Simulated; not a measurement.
## Al2Ru: how the energy converges with the cutoff

Al2Ru, Fddd, a = 4.705 Å, b = 7.980 Å, c = 8.783 Å. The structure is a Materials Project entry; whether it is the stable form wasn't checked. The program: PBE, PAW, cutoff varied, Γ-centred 10×10×10 mesh on 6 atoms, Gaussian smearing 0.01 eV; no spin polarisation. Single points at one geometry, the cutoff alone changed; ΔE is the energy at zero smearing over the run at 850 eV (runs within 0.3 meV/atom of it are left out). The runs up to 380 eV lie under the cutoff recommended for these PAW datasets.

```
cutoff (eV)  ΔE (meV/atom)
        150              ?
        200        3185.75
        250         583.84
        300          79.64
        350           8.67
        380           2.99
        420           1.33
        460           0.71
```

Q: Assume ΔE falls exponentially with the cutoff, fit y = ln ΔE against x, the cutoff in eV, to the other rows, and predict the missing value.

A: y = 8.066, 6.370, 4.378, 2.160, 1.095, 0.285, -0.342. Means x = 337.1, y = 3.1446; Σ(Δx)² = 51743, ΣΔxΔy = -1768; the slope is their ratio. y = 14.66 − 0.03416 x, a factor of ten per 67 eV. At 150 eV this gives ΔE = 13849.44 meV/atom. The run gave 15831.04, a ratio of 0.87. Between neighbouring rows the decay runs from a factor of ten per 52 eV to one per 147 eV, so one exponential is only a rough guide. The fast fall gives way to a slow tail, so a fit to low cutoffs promises convergence too early.

Timing: 12 of the runs behind this (PBE single point; inputs of 6 atoms) took 5.3 to 48 s of wall time each (median 16 s), on one thread of Intel Xeon Platinum 8259CL (Skylake/Cascade Lake) or Intel Xeon Platinum 8488C (Sapphire Rapids). Launch command: `dft run input.yaml --threads 1 --pin off --max-ram 2560MiB --backend cpu --events-out ev --progress --plain --runs-dir out`. The hosts were shared with other jobs. The program was a development build.
